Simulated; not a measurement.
Run this with the program through its Python package and show what comes out.

`mntlf3.py`:
```python
"""Write the input file for MnTlF3 without running it."""

from dataclasses import dataclass

import dft as az
from ase import Atoms


@dataclass(frozen=True)
class RunConfig:
    functional: str = "PBEsol"
    smearing: str = "fermi_dirac"
    smearing_width: float = 0.1


opts = RunConfig()

atoms = Atoms(
    ["Mn", "Tl", "F", "F", "F"],
    scaled_positions=[
        [0.49777, 0.49777, 0.48809],
        [0.99552, 0.99552, 0.99068],
        [0.99808, 0.49752, 0.48642],
        [0.50078, 0.50078, 0.98767],
        [0.49752, 0.99808, 0.48642],
    ],
    cell=[
        [2.99529, -2.99509, 0.0],
        [2.99529, 2.99509, 0.0],
        [-0.00186, 0.0, 4.23369],
    ],
    pbc=True,
)
atoms.set_initial_magnetic_moments([4, 0.0, 0.0, 0.0, 0.0])
structure = az.Crystal.from_ase(atoms)

base = (
    structure.calculation()
    .functional(opts.functional)
    .basis(39 * az.Ry, density_ratio=4)
    .kpoints(4, center="gamma")
    .occupations(opts.smearing, width=opts.smearing_width)
    .spin(az.SpinTreatment.COLLINEAR)
    .scf(lower_state_search="off")
    .density_of_states(projected=True, energy_step=0.02)
)
print(base.to_yaml())
```

```console
$ python mntlf3.py
crystal:
  lattice:
    - [2.99529, -2.99509, 0.0]
    - [2.99529, 2.99509, 0.0]
    - [-0.00186, 0.0, 4.23369]
  atoms:
    - { symbol: Mn, position: [0.49776999999999993, 0.49776999999999993, 0.48809], spin: 4.0 }
    - { symbol: Tl, position: [0.9955200000000001, 0.9955200000000001, 0.99068], spin: 0.0 }
    - { symbol: F, position: [0.9980799999999999, 0.49751999999999996, 0.48641999999999996], spin: 0.0 }
    - { symbol: F, position: [0.50078, 0.50078, 0.9876699999999999], spin: 0.0 }
    - { symbol: F, position: [0.4975199999999999, 0.99808, 0.48641999999999996], spin: 0.0 }
basis:
  ecutwfc: 530.622031796766
  ecutrho_ratio: 4
kpoints:
  mp_grid:
    grid: [4, 4, 4]
    shift: [0.0, 0.0, 0.0]
hamiltonian:
  xc: pbesol
magnetization:
  spin_polarized: true
scf:
  lower_state_search: "off"
  occupations:
    method: fermi_dirac
    width: 0.1
output:
  dos:
    de: 0.02
    projected: true
```

The input is only written out: it wasn't run, and its settings aren't tested. The structure comes from a database and needn't be a stable phase.

Timing: the run behind this (5 atoms in its input) needed 0.5 s of wall time on one thread of Arm Neoverse V1. The host was shared, and the program was a development build.
